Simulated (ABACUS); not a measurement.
## SiC (Moissanite 3C) under changes of volume

One of the cells (10.346 Å³/atom); the others are scaled copies at fixed shape and fractional positions:

```
Si C
1.0
     0.00000    2.17900    2.17900
     2.17900    0.00000    2.17900
     2.17900    2.17900    0.00000
Si C
1 1
Cartesian
  0.0000 0.0000 0.0000
  3.2685 3.2685 3.2685
```

```yaml
Program: ABACUS 3.10.1
Functional: PBE
Potentials_or_basis: PseudoDojo NC SR 0.4.1 PBE standard
Cutoff: 1361 eV
Density_cutoff: 5442 eV
Basis: TZDP LCAO (the cutoffs set its grid)
k_mesh: 10 × 10 × 10
Occupations: fermi-dirac, width 0.05 eV
Spin: no spin polarisation
```

```tsv
volume (Å³/atom)	energy over the lowest point (meV/atom)	pressure (GPa)	gap on the mesh (eV)
9.725	44.19	19.2	1.32
9.932	23.19	13.4	1.34
10.139	?	?	?
10.346	1.72	3.5	1.38
10.553	0.00	-0.8	1.40
10.760	3.56	-4.7	1.42
10.967	11.89	-8.2	1.43
```

What does the run at 10.139 Å³/atom give?

Energy over the lowest point 9.24 meV/atom; pressure 8.2 GPa; gap on the mesh 1.36 eV.

Worked out: A Birch-Murnaghan fit of order 3 (a polynomial in V^(-2/3)) to the other rows has its minimum at 10.51 Å³/atom with B0 = V·E''(V) = 211 GPa and B' = 3.9. It gives 9.25 meV/atom at 10.139 Å³/atom, against the run's 9.24, and -dE/dV = 8.2 GPa, against 8.2. A straight line through the other rows of the gap, of slope 0.945 eV per unit of ln V, gives 1.36 eV, against the run's 1.36.

Energies are extrapolated to zero smearing.

Caveats: the atomic orbitals were generated for these runs and aren't a published set; the basis of atomic orbitals isn't converged, which shifts pressures, moduli and gaps.

A mesh can miss the band edges.

Timing: 7 timed runs behind this (PBE equation of state; inputs of 2 atoms) needed 7.8 to 8.9 s of wall time each (median 8.4 s), on 4 MPI ranks of AMD EPYC 7B13 (Zen 3). Launch command: `OMP_NUM_THREADS=1 mpirun -np 4 abacus > log`. The hosts were shared with other jobs.
